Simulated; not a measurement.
Write the native input for the program that does the following.

```
Task                : single point
Functional          : PBEsol
Potentials or basis : built-in PAW
Cutoff              : 420 eV (not typed: the program's choice for these potentials)
k mesh              : 8 × 8 × 8
Occupations         : fermi-dirac, width 0.05 eV
Spin                : collinear spin, antiferromagnetic start
Starting moments    : [4.0, -4.0, 4.0, -4.0, 0.0, 0.0] μB
```

The system is Mn2B.

```
Mn B
1.0
    -2.57400    2.57400    2.10400
     2.57400   -2.57400    2.10400
     2.57400    2.57400   -2.10400
Mn B
4 2
Direct
  0.83700 0.66300 0.50000
  0.33700 0.83700 0.17400
  0.16300 0.33700 0.50000
  0.66300 0.16300 0.82600
  0.75000 0.75000 0.00000
  0.25000 0.25000 0.00000
```

The input as run:

input.yaml

```yaml
crystal:
  lattice:
    - [-2.574, 2.574, 2.104]
    - [2.574, -2.574, 2.104]
    - [2.574, 2.574, -2.104]
  atoms:
    - { symbol: Mn, position: [0.837, 0.663, 0.5], spin: 4.0 }
    - { symbol: Mn, position: [0.337, 0.837, 0.174], spin: -4.0 }
    - { symbol: Mn, position: [0.163, 0.337, 0.5], spin: 4.0 }
    - { symbol: Mn, position: [0.663, 0.163, 0.826], spin: -4.0 }
    - { symbol: B, position: [0.75, 0.75, 0.0] }
    - { symbol: B, position: [0.25, 0.25, 0.0] }
hamiltonian:
  xc: pbesol
  pseudopotentials: { kind: paw }
magnetization:
  spin_polarized: true
kpoints:
  mp_grid: { grid: [8, 8, 8] }
scf:
  occupations: { method: fermi_dirac, width: 0.05 }
output:
  forces: true
  stress: true
  eigenvalues: true
```

Potentials or basis: built-in PAW.

Command:

```console
$ dft run input.yaml --threads 2 --pin off --max-ram 5632MiB --backend cpu --events-out ev --progress --plain --runs-dir out
```

It gave:

The pressure is -20.3 GPa and the largest force is 0.283 eV/Å. The band gap on the k mesh is none (metal or under the smearing width). The net moment is 0.07 μB per cell and the absolute moment is 3.83 μB per cell. The site moments are Mn +0.06, +1.41, -1.47; B -0.00 μB.

Caveat: the PAW data sets come from PBE, with cores solved anew for the run's functional, which leaves a small shift of forces and pressure; the starting moments weren't kept.

It took 10 min on 2 threads of Arm Neoverse V1, on a shared host, peak memory 2 GiB.
